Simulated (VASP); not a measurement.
Crystal: Mg3Fe.

```
Fe Mg
1.0
     2.93339    0.00000    0.00000
     0.00000    4.66957    0.00000
     0.00000    0.00000    5.14882
Fe Mg
1 3
Direct
  0.00000 0.00000 0.15881
  0.00000 0.50000 0.85784
  0.50000 0.50000 0.32017
  0.50000 0.00000 0.66317
```

The cell comes from a database or a generator and needn't be the stable form of this composition.

| Property | Result |
| --- | --- |
| Program | VASP 6.6.1 |
| Task | relaxation of cell and atoms |
| Functional | PBE |
| Potentials or basis | VASP PAW PBE potentials, release 64 (Fe, Mg) |
| Cutoff | 600 eV |
| k mesh | 7 × 5 × 4 |
| Occupations | fermi-dirac, width 0.05 eV |
| Spin | collinear spin, ferromagnetic start |
| Starting moments | [3.0, 0.0, 0.0, 0.0] μB |
| Hubbard terms | Fe d U = 3 eV |

At the start: pressure 6.7 GPa; volume 17.63 Å³/atom.

Problem. How do energy, volume and symmetry change on relaxing?

Solution. Over 18 steps the energy falls by 46.8 meV/atom and the volume is 19.83 Å³/atom (+12.5 %); space group Pmm2 (No. 25, to 0.05 Å); moment 2.95 μB per cell.

The path:
```tsv
step	energy change (eV)	largest force (eV/Å)	pressure (GPa)	volume (Å³)
1	0.0000	0.4516	6.72	70.53
2	-0.1803	0.1703	0.53	78.34
3	-0.1830	0.1404	-0.10	79.48
4	-0.1849	0.0992	-0.06	79.37
5	-0.1865	0.0351	0.07	79.15
6	-0.1865	0.0374	0.07	79.16
7	-0.1867	0.0278	0.01	79.29
8	-0.1867	0.0237	-0.06	79.41
9	-0.1869	0.0164	-0.05	79.33
10	-0.1870	0.0145	0.08	79.13
11	-0.1870	0.0126	0.01	79.18
12	-0.1870	0.0140	0.06	79.17
13	-0.1871	0.0111	0.02	79.28
14	-0.1871	0.0114	0.00	79.29
15	-0.1871	0.0110	-0.01	79.28
16	-0.1871	0.0115	0.05	79.28
17	-0.1870	0.0066	-0.09	79.45
18	-0.1871	0.0098	-0.03	79.33
```

Final structure:
```cif
data_structure
_symmetry_space_group_name_H-M 'P 1'
_symmetry_Int_Tables_number 1
_cell_length_a 3.0415
_cell_length_b 4.8996
_cell_length_c 5.3232
_cell_angle_alpha 90.000
_cell_angle_beta 90.000
_cell_angle_gamma 90.000
_cell_volume 79.33
loop_
_atom_site_label
_atom_site_type_symbol
_atom_site_fract_x
_atom_site_fract_y
_atom_site_fract_z
_atom_site_occupancy
Fe1 Fe 0.00000 0.00000 0.16561 1
Mg1 Mg 0.00000 0.50000 0.84682 1
Mg2 Mg 0.50000 0.50000 0.32571 1
Mg3 Mg 0.50000 0.00000 0.66186 1
```

Caveat: the U is typed as a test and isn't derived for this compound.

Timing: the PBE+U cell relaxation behind this (4 atoms in its input) took 9.6 min of wall time on one MPI rank of Intel Xeon Platinum 8375C (Ice Lake). Launch command: `mpirun -np 1 vasp_std > vasp.out`. The host was shared, so the time is rough.
